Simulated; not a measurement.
# Te2Rh: a trial structure relaxed, part 2 of 4

Aim: relax Te2Rh from this start, structure reported for this formula (Pa-3, No. 205), and see where it ends.

DFT PBE, scalar-relativistic, plane waves, PAW.

## 3. Coarse relaxation

Edit input.yaml of step 2 so:

```diff
@@ -31 +31,6 @@
   eigenvalues: true
+relax:
+  adjacent_minimum: "off"
+  f_tol: 0.04
+  max_steps: 70
+  cell: { stress_tol: 0.4 }
```

Command:

```sh
$ dft run input.yaml --threads 1 --pin off --max-ram 2560MiB --backend cpu --events-out ev --progress --plain --runs-dir out
```

The program printed:

```text
Warning: RAYON_NUM_THREADS=1 ignored (pool sized by the plan → 1); use --threads N
Engine: dft, x86_64-unknown-linux-gnu
[... 4 set-up lines as earlier in the session ...]
  parameter kappa = 0.804
  parameter beta = 0.06672455060314922
  exchange = pbe_x(kappa = kappa, mu = beta*pi^2/3)
  correlation = pbe_c(beta = beta)
Crystal: 12 atoms, lattice volume = 267.214 Å³
Basis set: ecut = 420 eV, 5185 PW (Γ), exchange–correlation on 90×90×90 points (8 copies of the dense FFT grid, shifted against one another)
Bands: 118, of which v1, the nominal top of the filled ones, is band 98 counted from 1 (97 counted from 0)
[... 2 set-up lines as earlier in the session ...]
k-points: 11 of 64
Non-local potential: Te, projectors of the file, l = 0: 2, l = 1: 2, l = 2: 2, l = 3: 2
Non-local potential: Rh, projectors of the file, l = 0: 3, l = 1: 2, l = 2: 2, l = 3: 1
PAW form: soft (Blöchl's): semilocal exchange-correlation on the pseudo side does not see the compensation charge
PAW one-centre angular grid: Te, 590 points (default); XC on 64 Gauss nodes
PAW one-centre angular grid: Rh, 590 points (default); XC on 64 Gauss nodes
Initial density: superposition of atomic densities (neutral atoms: chi_scale 0, normalization atom), corrected by the library's trained network
Initial wavefunctions: pseudopotential atomic-orbital guess
Functional: x = pbe(κ = 0.804, μ = 0.2195149727645171), c = pbe(β = 0.06672455060314922)
SCF iter   1: F=—  HF=-81455.627032 eV  |F-HF|=—  |Δ(HF+E_count)|=         —  Δρ=6.84e-3  dr2=3.69e-2  ethr=1.77e-3  ⟨swp⟩=6.1  Hψ=4734  notcnv=0  defer=32
preconditioner: auto → Kerker (q_TF=auto, 2.591 Å⁻¹)  [metal: Δε(μ)=0.139 eV  Ē_g=8.561 eV  σ=0.100 eV  W_gap=0.49  n_scr=80 (ndim 8)  ℏωp=20.8 eV  f_vac=0.000  D(μ)=10.19/eV (n_scr^D=80)]
SCF iter   2: F=—  HF=-81455.623510 eV  |F-HF|=—  |Δ(HF+E_count)|=   3.52e-3  Δρ=3.60e-3  dr2=1.21e-2  ethr=1.88e-5  ⟨swp⟩=2.0  Hψ=1931  notcnv=0  defer=44
SCF iter   3: F=—  HF=-81455.622330 eV  |F-HF|=—  |Δ(HF+E_count)|=   1.18e-3  Δρ=4.54e-4  dr2=5.37e-4  ethr=6.15e-6  ⟨swp⟩=2.3  Hψ=1828  notcnv=0  defer=44
SCF iter   4: F=—  HF=-81455.622313 eV  |F-HF|=—  |Δ(HF+E_count)|=   1.71e-5  Δρ=1.37e-4  dr2=5.08e-5  ethr=2.74e-7  ⟨swp⟩=2.0  Hψ=1588  notcnv=0  defer=44
SCF iter   5: F=—  HF=-81455.622157 eV  |F-HF|=—  |Δ(HF+E_count)|=   1.56e-4  Δρ=3.78e-5  dr2=3.24e-6  ethr=2.59e-8  ⟨swp⟩=2.2  Hψ=1737  notcnv=0  defer=44
SCF iter   6: F=—  HF=-81455.622158 eV  |F-HF|=—  |Δ(HF+E_count)|=   1.45e-6  Δρ=1.09e-5  dr2=2.59e-7  ethr=1.65e-9  ⟨swp⟩=2.0  Hψ=1649  notcnv=0  defer=44
SCF iter   7: F=-81455.622158 eV  HF=-81455.622158 eV  |F-HF|=3.11e-9  |Δ(HF+E_count)|=   9.72e-8  Δρ=3.30e-6  dr2=2.90e-8  ethr=5.10e-11  ⟨swp⟩=11.1  Hψ=5852  notcnv=0
SCF 1 converged in 7 iterations: F = -81455.622158 eV  dr2 = 2.90e-8
relax step   1: F+E_penalty+E_count = -81455.62215815 eV  Δ(F+E_penalty+E_count) = +0.000e0 eV  max|allowed force component| = 2.400e-1 eV/Å  Δτ_max = 0.0000 Å  P = +4.073 GPa  Ω = 267.214 Å³  (7 SCF iters, dr2 threshold 1.00e-7 eV, accepted)
Crystal: 12 atoms, lattice volume = 288.709 Å³
Basis set: ecut = 420 eV, 5575 PW (Γ), exchange–correlation on 90×90×90 points (8 copies of the dense FFT grid, shifted against one another)
Initial density: handed on by an earlier stage of this run
Initial wavefunctions: those handed on with the density
iter 1 solved again at ethr=3.10e-4 eV; its pass at ethr=3.10e-3 eV (dr2=6.07e-1 eV) is discarded
SCF iter   1: F=—  HF=-81455.450324 eV  |F-HF|=—  |Δ(HF+E_count)|=         —  Δρ=1.39e-2  dr2=5.98e-1  ethr=3.10e-4  ⟨swp⟩=2.5  Hψ=6177  notcnv=0
preconditioner: auto → Kerker (q_TF=auto, 2.558 Å⁻¹)  [metal: Δε(μ)=0.036 eV  Ē_g=8.178 eV  σ=0.100 eV  W_gap=0.20  n_scr=80 (ndim 8)  ℏωp=20.0 eV  f_vac=0.000  D(μ)=8.08/eV (n_scr^D=56)]
SCF iter   2: F=—  HF=-81455.388246 eV  |F-HF|=—  |Δ(HF+E_count)|=   6.21e-2  Δρ=6.90e-3  dr2=1.51e-1  ethr=3.05e-4  ⟨swp⟩=1.5  Hψ=1316  notcnv=0
SCF iter   3: F=—  HF=-81455.373722 eV  |F-HF|=—  |Δ(HF+E_count)|=   1.45e-2  Δρ=1.19e-3  dr2=3.88e-3  ethr=7.70e-5  ⟨swp⟩=2.0  Hψ=1452  notcnv=0
SCF iter   4: F=—  HF=-81455.373940 eV  |F-HF|=—  |Δ(HF+E_count)|=   2.18e-4  Δρ=3.05e-4  dr2=3.61e-4  ethr=1.98e-6  ⟨swp⟩=2.0  Hψ=1762  notcnv=0
SCF iter   5: F=—  HF=-81455.373866 eV  |F-HF|=—  |Δ(HF+E_count)|=   7.40e-5  Δρ=1.02e-4  dr2=3.16e-5  ethr=1.84e-7  ⟨swp⟩=2.9  Hψ=2232  notcnv=0
SCF iter   6: F=—  HF=-81455.373879 eV  |F-HF|=—  |Δ(HF+E_count)|=   1.29e-5  Δρ=3.49e-5  dr2=3.65e-6  ethr=1.61e-8  ⟨swp⟩=2.0  Hψ=2187  notcnv=0
SCF iter   7: F=-81455.373881 eV  HF=-81455.373881 eV  |F-HF|=4.56e-8  |Δ(HF+E_count)|=   1.73e-6  Δρ=8.13e-6  dr2=2.41e-7  ethr=6.12e-10  ⟨swp⟩=7.7  Hψ=5608  notcnv=0
SCF 2 converged in 7 iterations: F = -81455.373881 eV  dr2 = 2.41e-7
relax step   2: F+E_penalty+E_count = -81455.37388071 eV  Δ(F+E_penalty+E_count) = +2.483e-1 eV  max|allowed force component| = 5.870e-1 eV/Å  Δτ_max = 0.1949 Å  P = -1.346 GPa  Ω = 288.709 Å³  energy of the carried Pulay correction = -6.745e-3 eV  (7 SCF iters, dr2 threshold 1.20e-6 eV, rejected (line search))
Crystal: 12 atoms, lattice volume = 283.807 Å³
Basis set: ecut = 420 eV, 5497 PW (Γ), exchange–correlation on 90×90×90 points (8 copies of the dense FFT grid, shifted against one another)
iter 1 solved again at ethr=1.37e-4 eV; its pass at ethr=3.10e-3 eV (dr2=2.69e-1 eV) is discarded
SCF iter   1: F=—  HF=-81455.854260 eV  |F-HF|=—  |Δ(HF+E_count)|=         —  Δρ=9.75e-3  dr2=2.76e-1  ethr=1.37e-4  ⟨swp⟩=2.0  Hψ=5833  notcnv=0
preconditioner: auto → Kerker (q_TF=auto, 2.565 Å⁻¹)  [metal: Δε(μ)=0.026 eV  Ē_g=8.198 eV  σ=0.100 eV  W_gap=0.14  n_scr=80 (ndim 8)  ℏωp=20.2 eV  f_vac=0.000  D(μ)=14.98/eV (n_scr^D=146)]
SCF iter   2: F=—  HF=-81455.826842 eV  |F-HF|=—  |Δ(HF+E_count)|=   2.74e-2  Δρ=4.88e-3  dr2=7.40e-2  ethr=1.37e-4  ⟨swp⟩=1.0  Hψ=1298  notcnv=0
SCF iter   3: F=—  HF=-81455.819652 eV  |F-HF|=—  |Δ(HF+E_count)|=   7.19e-3  Δρ=8.21e-4  dr2=2.25e-3  ethr=3.77e-5  ⟨swp⟩=2.1  Hψ=1523  notcnv=0
SCF iter   4: F=—  HF=-81455.819643 eV  |F-HF|=—  |Δ(HF+E_count)|=   9.16e-6  Δρ=2.25e-4  dr2=2.04e-4  ethr=1.15e-6  ⟨swp⟩=2.0  Hψ=1763  notcnv=0
SCF iter   5: F=—  HF=-81455.819662 eV  |F-HF|=—  |Δ(HF+E_count)|=   1.88e-5  Δρ=7.99e-5  dr2=1.63e-5  ethr=1.04e-7  ⟨swp⟩=2.9  Hψ=2276  notcnv=0
SCF iter   6: F=—  HF=-81455.819540 eV  |F-HF|=—  |Δ(HF+E_count)|=   1.22e-4  Δρ=2.25e-5  dr2=1.43e-6  ethr=8.31e-9  ⟨swp⟩=2.0  Hψ=2189  notcnv=0
SCF iter   7: F=—  HF=-81455.819541 eV  |F-HF|=—  |Δ(HF+E_count)|=   4.79e-7  Δρ=4.07e-6  dr2=5.70e-8  ethr=7.29e-10  ⟨swp⟩=2.0  Hψ=1768  notcnv=0
SCF iter   8: F=-81455.819541 eV  HF=-81455.819541 eV  |F-HF|=7.28e-10  |Δ(HF+E_count)|=   1.72e-8  Δρ=1.23e-6  dr2=4.76e-9  ethr=3.92e-12  ⟨swp⟩=7.1  Hψ=5240  notcnv=0
SCF 3 converged in 8 iterations: F = -81455.819541 eV  dr2 = 4.76e-9
relax step   3: F+E_penalty+E_count = -81455.81954061 eV  Δ(F+E_penalty+E_count) = -1.974e-1 eV  max|allowed force component| = 8.221e-2 eV/Å  Δτ_max = 0.0534 Å  P = -1.943 GPa  Ω = 283.807 Å³  energy of the carried Pulay correction = -5.253e-3 eV  (8 SCF iters, accepted)
[... 12 lines left out ...]
relax step   4: F+E_penalty+E_count = -81455.86234678 eV  Δ(F+E_penalty+E_count) = -4.281e-2 eV  max|allowed force component| = 3.831e-2 eV/Å  Δτ_max = 0.0269 Å  P = +0.557 GPa  Ω = 276.964 Å³  energy of the carried Pulay correction = -3.125e-3 eV  (6 SCF iters, dr2 threshold 1.20e-6 eV, accepted)
[... 12 lines left out ...]
relax step   5: F+E_penalty+E_count = -81455.86641660 eV  Δ(F+E_penalty+E_count) = -4.070e-3 eV  max|allowed force component| = 2.296e-3 eV/Å  Δτ_max = 0.0089 Å  P = -0.042 GPa  Ω = 278.414 Å³  energy of the carried Pulay correction = -3.580e-3 eV  (6 SCF iters, dr2 threshold 7.75e-7 eV, accepted)
Initial wavefunctions: pseudopotential atomic-orbital guess (no wavefunctions were taken with the density)
iter 1 solved again at ethr=8.65e-8 eV; its pass at ethr=3.10e-3 eV (dr2=1.70e-4 eV) is discarded
SCF iter   1: F=—  HF=-81455.867062 eV  |F-HF|=—  |Δ(HF+E_count)|=         —  Δρ=3.62e-4  dr2=9.17e-6  ethr=8.65e-8  ⟨swp⟩=4.0  Hψ=8266  notcnv=0
preconditioner: auto → Kerker (q_TF=auto, 2.573 Å⁻¹)  [metal: Δε(μ)=0.021 eV  Ē_g=8.330 eV  σ=0.100 eV  W_gap=0.12  n_scr=80 (ndim 8)  ℏωp=20.4 eV  f_vac=0.000  D(μ)=15.81/eV (n_scr^D=170)]
SCF iter   2: F=—  HF=-81455.868999 eV  |F-HF|=—  |Δ(HF+E_count)|=   1.94e-3  Δρ=1.83e-4  dr2=2.30e-6  ethr=4.68e-9  ⟨swp⟩=2.9  Hψ=2487  notcnv=0
SCF iter   3: F=—  HF=-81455.869714 eV  |F-HF|=—  |Δ(HF+E_count)|=   7.15e-4  Δρ=9.88e-6  dr2=1.61e-8  ethr=1.17e-9  ⟨swp⟩=2.8  Hψ=2395  notcnv=0
iter 4 did not close the SCF: its close was put off for the readings that it lacked (scf_convergence_deferred on its scf_iter line)
SCF iter   4: F=-81455.869716 eV  HF=-81455.869716 eV  |F-HF|=3.35e-9  |Δ(HF+E_count)|=   1.93e-6  Δρ=7.51e-7  dr2=8.46e-10  ethr=8.23e-12  ⟨swp⟩=2.0  Hψ=1744  notcnv=0
iter 5 did not close the SCF: its close was put off for the readings that it lacked (scf_convergence_deferred on its scf_iter line)
SCF iter   5: F=-81455.869716 eV  HF=-81455.869716 eV  |F-HF|=2.04e-10  |Δ(HF+E_count)|=   3.38e-9  Δρ=2.61e-7  dr2=1.27e-10  ethr=1.00e-12  ⟨swp⟩=1.0  Hψ=1298  notcnv=0
SCF iter   6: F=-81455.869716 eV  HF=-81455.869716 eV  |F-HF|=2.91e-11  |Δ(HF+E_count)|=  2.91e-10  Δρ=4.52e-8  dr2=6.64e-12  ethr=1.00e-12  ⟨swp⟩=4.2  Hψ=3729  notcnv=0
SCF 6 converged in 6 iterations: F = -81455.869716 eV  dr2 = 6.64e-12
relax step   6: F+E_penalty+E_count = -81455.86971609 eV  Δ(F+E_penalty+E_count) = -3.299e-3 eV  max|allowed force component| = 2.290e-3 eV/Å  Δτ_max = 0.0000 Å  P = -0.048 GPa  Ω = 278.414 Å³  stress off target by 4.84e-2 GPa  SCF on the basis re-selected at this cell (its energy is not comparable with the rows above)  (6 SCF iters)
basis re-selected at this cell: Δ(F+E_penalty+E_count) = -3.299e-3 eV, ΔP = -0.006 GPa vs the last step (what re-selecting the basis moved, of the pressure what is left beyond the Pulay correction that the steps carried, after the strain that the cell walked since its last selection, with what the two solves' SCF thresholds leave and, on support functions, any second-order correction that the steps lacked; it is no measure of the basis error at this ecutwfc). This SCF's stress stands 4.84e-2 GPa from its target on what of the cell is left free (relax.cell.stress_tol is 4.00e-1 GPa) and its largest allowed force component is 2.29e-3 eV/Å (relax.f_tol is 4.00e-2 eV/Å): within both
SCF converged after 6 iterations
Free energy (F): -81455.869716 eV
Harris-Foulkes:  -81455.869716 eV  (|F-HF|=2.91e-11)
Internal energy: -81455.790681 eV  (E = F + TS)
E sigma→0 (E₀):  -81455.830199 eV
Entropy (-TS):   -0.079035 eV (-6.586 meV/atom)
Fermi energy:    13.943479 eV
--- Per-component energies (eV) ---
  E_band       = -2434.712977
  E_kinetic    = 3749.276441
  E_local      = -16794.042404  (includes V_loc(G=0)·N_el)
  E_nonlocal   = -1056.614774
  E_hartree    = 8877.348444
  E_xc         = -1884.549673
  E_vxc        = -1951.456682  (∫ρ·V_xc dr)
  E_paw        = -51654.516829  (= ΣΔE_a)
  E_vpaw       = -4136.574511  (= ΣTr[D̂ρ^β])
  E_aug_tail   = 0.001973  (compensation charges beyond the density's cutoff)
  E_ewald      = -22692.693858
  E_smearing   = -0.079035  (= −TS)
  E_closure    = 0.000000  (closes the sum)
  Σ components = -81455.869716   (vs F -81455.869716, Δ=0.00e0)
--- Forces (eV/Å), atoms counted from 1 ---
  atom   1  Te     0.00228994     0.00228994     0.00228994
  atom   2  Te    -0.00228994    -0.00228994     0.00228994
  atom   3  Te     0.00228994    -0.00228994    -0.00228994
  atom   4  Te    -0.00228994     0.00228994    -0.00228994
  atom   5  Te    -0.00228994    -0.00228994    -0.00228994
  atom   6  Te     0.00228994     0.00228994    -0.00228994
  atom   7  Te    -0.00228994     0.00228994     0.00228994
  atom   8  Te     0.00228994    -0.00228994     0.00228994
  atom   9  Rh    -0.00000000     0.00000000    -0.00000000
  atom  10  Rh     0.00000000     0.00000000     0.00000000
  atom  11  Rh     0.00000000    -0.00000000     0.00000000
  atom  12  Rh    -0.00000000     0.00000000    -0.00000000
  max |Σ_I F_I| component: 1.30e-18 eV/Å
--- Stress (GPa, compression-positive) ---
       -0.048429      -0.000000      -0.000000
       -0.000000      -0.048429       0.000000
       -0.000000       0.000000      -0.048429
  P = ⅓ Tr σ = -0.0484 GPa (-0.484 kbar)
--- Band table (eV; the first three rows and the last of 11) ---
  k-point 0: bands = ["-64.5930", "-64.5930", "-64.5930", "-64.5930", "-32.5704", "-32.5704", "-32.5704", "-32.5699", "-32.5699", "-32.5699", "-32.5699", "-32.5699", "-32.4363", "-32.4362", "-32.4362", "-32.4362", "-23.7749", "-23.7749", "-23.7749", "-23.7704", "-23.7325", "-23.7325", "-23.7325", "-23.7260", "-23.7260", "-23.7249", "-23.7249", "-23.7249", "-23.7128", "-23.7128", "-23.7115", "-23.7115", "-23.7115", "-23.7105", "-23.7072", "-23.7072", "-23.7072", "-23.7046", "-23.7046", "-23.7046", "-23.6705", "-23.6705", "-23.6705", "-23.6666", "-23.6666", "-23.6666", "-23.6645", "-23.6645", "-23.6645", "-23.6645", "-23.6645", "-23.6623", "-23.6623", "-23.6608", "-23.6608", "-23.6608", "-0.0699", "1.7454", "1.7454", "1.7454", "2.5656", "2.5656", "2.5656", "3.7271", "7.8532", "7.8532", "7.8532", "8.8790", "8.8790", "8.8790", "9.0607", "9.0607", "9.0607", "9.6675", "9.6675", "9.7289", "9.7289", "9.8748", "9.8748", "9.8748", "10.9771", "11.3597", "11.3597", "11.3597", "11.5139", "11.5139", "11.6451", "11.6451", "11.6451", "11.9691", "12.1724", "12.1724", "12.1724", "12.2359", "12.2359", "12.2359", "12.9568", "13.5027", "13.5027", "13.5027", "15.5648", "15.5648", "15.5648", "15.9596", "15.9596", "15.9596", "16.8756", "16.8756", "18.8917", "19.0504", "19.0504", "19.0504", "20.0204", "20.0204", "20.0204", "20.8827", "20.9974", "20.9974"]
  k-point 1: bands = ["-64.5930", "-64.5930", "-64.5930", "-64.5930", "-32.5703", "-32.5703", "-32.5703", "-32.5700", "-32.5699", "-32.5699", "-32.5699", "-32.5699", "-32.4363", "-32.4363", "-32.4362", "-32.4362", "-23.7747", "-23.7746", "-23.7740", "-23.7708", "-23.7319", "-23.7319", "-23.7318", "-23.7274", "-23.7261", "-23.7259", "-23.7259", "-23.7253", "-23.7125", "-23.7117", "-23.7116", "-23.7111", "-23.7111", "-23.7104", "-23.7083", "-23.7076", "-23.7069", "-23.7054", "-23.7047", "-23.7043", "-23.6698", "-23.6697", "-23.6695", "-23.6669", "-23.6668", "-23.6661", "-23.6659", "-23.6649", "-23.6643", "-23.6641", "-23.6637", "-23.6633", "-23.6617", "-23.6615", "-23.6614", "-23.6608", "0.1137", "1.3188", "1.7892", "1.8020", "2.6094", "2.6498", "2.6730", "3.4594", "7.7717", "7.9839", "8.1160", "8.2618", "8.8121", "8.8358", "8.9425", "9.0470", "9.3002", "9.4404", "9.5938", "9.5982", "9.8965", "10.2391", "10.5790", "10.6566", "10.6920", "11.0404", "11.0494", "11.3468", "11.4282", "11.4963", "11.5796", "11.6414", "11.7459", "11.7994", "11.9620", "12.1044", "12.2652", "12.2673", "12.5589", "12.7300", "13.3024", "13.5628", "13.6968", "13.8702", "15.0094", "15.3118", "15.6042", "15.6982", "15.9232", "15.9498", "16.0970", "16.7838", "18.7079", "18.9354", "19.1120", "19.1203", "19.3270", "20.0559", "20.1023", "20.1977", "20.3281", "20.7677"]
  k-point 2: bands = ["-64.5930", "-64.5930", "-64.5930", "-64.5930", "-32.5703", "-32.5703", "-32.5702", "-32.5702", "-32.5700", "-32.5700", "-32.5699", "-32.5699", "-32.4363", "-32.4363", "-32.4362", "-32.4362", "-23.7744", "-23.7744", "-23.7721", "-23.7721", "-23.7310", "-23.7310", "-23.7299", "-23.7299", "-23.7272", "-23.7272", "-23.7259", "-23.7259", "-23.7119", "-23.7119", "-23.7108", "-23.7108", "-23.7099", "-23.7099", "-23.7089", "-23.7089", "-23.7064", "-23.7064", "-23.7045", "-23.7045", "-23.6685", "-23.6685", "-23.6680", "-23.6680", "-23.6669", "-23.6669", "-23.6652", "-23.6652", "-23.6647", "-23.6647", "-23.6632", "-23.6632", "-23.6624", "-23.6624", "-23.6611", "-23.6611", "0.6268", "0.6268", "1.8472", "1.8472", "2.6882", "2.6882", "2.9669", "2.9669", "7.7300", "7.7300", "8.3699", "8.3699", "8.4513", "8.4513", "9.2354", "9.2354", "9.4259", "9.4259", "10.0728", "10.0728", "10.1107", "10.1107", "10.3387", "10.3387", "10.8059", "10.8059", "11.2569", "11.2569", "11.4020", "11.4020", "11.6364", "11.6364", "11.9234", "11.9234", "12.0251", "12.0251", "12.3324", "12.3324", "12.4461", "12.4461", "13.8839", "13.8839", "14.1451", "14.1451", "14.9451", "14.9451", "15.4566", "15.4566", "15.4579", "15.4579", "16.4467", "16.4467", "18.2631", "18.2631", "18.8232", "18.8232", "19.7543", "19.7543", "20.0426", "20.0426", "20.6748", "20.6748"]
  k-point 10: bands = ["-64.5930", "-64.5930", "-64.5930", "-64.5930", "-32.5703", "-32.5703", "-32.5703", "-32.5703", "-32.5699", "-32.5699", "-32.5699", "-32.5699", "-32.4363", "-32.4363", "-32.4363", "-32.4363", "-23.7719", "-23.7719", "-23.7719", "-23.7719", "-23.7324", "-23.7324", "-23.7324", "-23.7324", "-23.7257", "-23.7257", "-23.7257", "-23.7257", "-23.7110", "-23.7110", "-23.7110", "-23.7110", "-23.7082", "-23.7082", "-23.7082", "-23.7082", "-23.7077", "-23.7077", "-23.7077", "-23.7077", "-23.6678", "-23.6678", "-23.6678", "-23.6678", "-23.6650", "-23.6650", "-23.6650", "-23.6650", "-23.6638", "-23.6638", "-23.6638", "-23.6638", "-23.6631", "-23.6631", "-23.6631", "-23.6631", "1.4865", "1.4865", "1.4865", "1.4865", "2.3124", "2.3124", "2.3124", "2.3124", "8.0706", "8.0706", "8.0706", "8.0706", "9.2917", "9.2917", "9.2917", "9.2917", "9.7171", "9.7171", "9.7171", "9.7171", "11.0764", "11.0764", "11.0764", "11.0764", "11.2512", "11.2512", "11.2512", "11.2512", "11.3995", "11.3995", "11.3995", "11.3995", "11.6642", "11.6642", "11.6642", "11.6642", "12.0105", "12.0105", "12.0105", "12.0105", "13.4859", "13.4859", "13.4859", "13.4859", "15.2855", "15.2855", "15.2855", "15.2855", "15.6581", "15.6581", "15.6581", "15.6581", "19.3661", "19.3661", "19.3661", "19.3661", "19.4499", "19.4499", "19.4499", "19.4499", "20.6358", "20.6358"]
--- Relaxed structure (5 steps of the walk, 4 accepted, 1 SCFs on fresh bases) ---
  F+E_penalty+E_count = -81455.86971609 eV   max|allowed force component| = 2.290e-3 eV/Å   (the final SCF, on the basis selected at the relaxed cell)
  cell:  # Å, volume = 278.4143 Å³
    - [6.52975914845401, 1.6530898689323776e-33, -1.5407439555097887e-33]
    - [2.7444501707518107e-33, 6.52975914845401, 0.0]
    - [-1.4765462906968809e-33, 0.0, 6.52975914845401]
  atoms:
    - { symbol: Te, position: [0.36839723510512334, 0.3683972351051234, 0.36839723510512334] }
    - { symbol: Te, position: [0.1316027648948766, 0.6316027648948765, 0.8683972351051235] }
    - { symbol: Te, position: [0.8683972351051235, 0.1316027648948766, 0.6316027648948765] }
    - { symbol: Te, position: [0.6316027648948765, 0.8683972351051235, 0.1316027648948766] }
    - { symbol: Te, position: [0.6316027648948765, 0.6316027648948765, 0.6316027648948765] }
    - { symbol: Te, position: [0.8683972351051235, 0.3683972351051234, 0.1316027648948766] }
    - { symbol: Te, position: [0.1316027648948766, 0.8683972351051235, 0.36839723510512334] }
    - { symbol: Te, position: [0.36839723510512334, 0.1316027648948766, 0.8683972351051235] }
    - { symbol: Rh, position: [8.977505956511957e-20, -7.855317711947963e-20, 6.733129467383973e-20] }
    - { symbol: Rh, position: [0.49999999999999994, -7.855317711947963e-20, 0.49999999999999994] }
    - { symbol: Rh, position: [0.49999999999999994, 0.49999999999999994, 6.733129467383976e-20] }
    - { symbol: Rh, position: [8.977505956511967e-20, 0.49999999999999994, 0.49999999999999994] }
```

Run time: 2.1 min. Hardware: 1 thread of Intel Xeon Platinum 8488C (Sapphire Rapids), shared host; peak memory 0.72 GiB.

Step by step:

| step | energy from step 1 (eV/cell) | largest force component (eV/Å) | pressure (GPa) | volume (Å³) |
| --- | --- | --- | --- | --- |
| 1 | 0.0000 | 0.2400 | 4.07 | 267.21 |
| 2 | 0.2483 | 0.5870 | -1.35 | 288.71 |
| 3 | -0.1974 | 0.0822 | -1.94 | 283.81 |
| 4 | -0.2402 | 0.0383 | 0.56 | 276.96 |
| 5 | -0.2443 | 0.0023 | -0.04 | 278.41 |
| 6 | -0.2476 | 0.0023 | -0.05 | 278.41 |

Step 1 is the start. Step 6 repeats the geometry before it on a plane-wave basis chosen anew for that cell, so its energy need not be comparable with the rows above. Step 2 was tried and not accepted.

|  | before | after | change |
| --- | --- | --- | --- |
| a (Å) | 6.441 | 6.530 | +1.4 % |
| b (Å) | 6.441 | 6.530 | +1.4 % |
| c (Å) | 6.441 | 6.530 | +1.4 % |
| volume (Å³/atom) | 22.27 | 23.20 | +4.2 % |
| shortest distance (Å) | 2.649 | 2.695 | +1.7 % |
| space group (0.01 Å) | Pa-3 | Pa-3 | same |

Forces and stress were held to the start's 24 operations: a distortion of lower symmetry was not tested.

(Continued in part 3 of 4.)
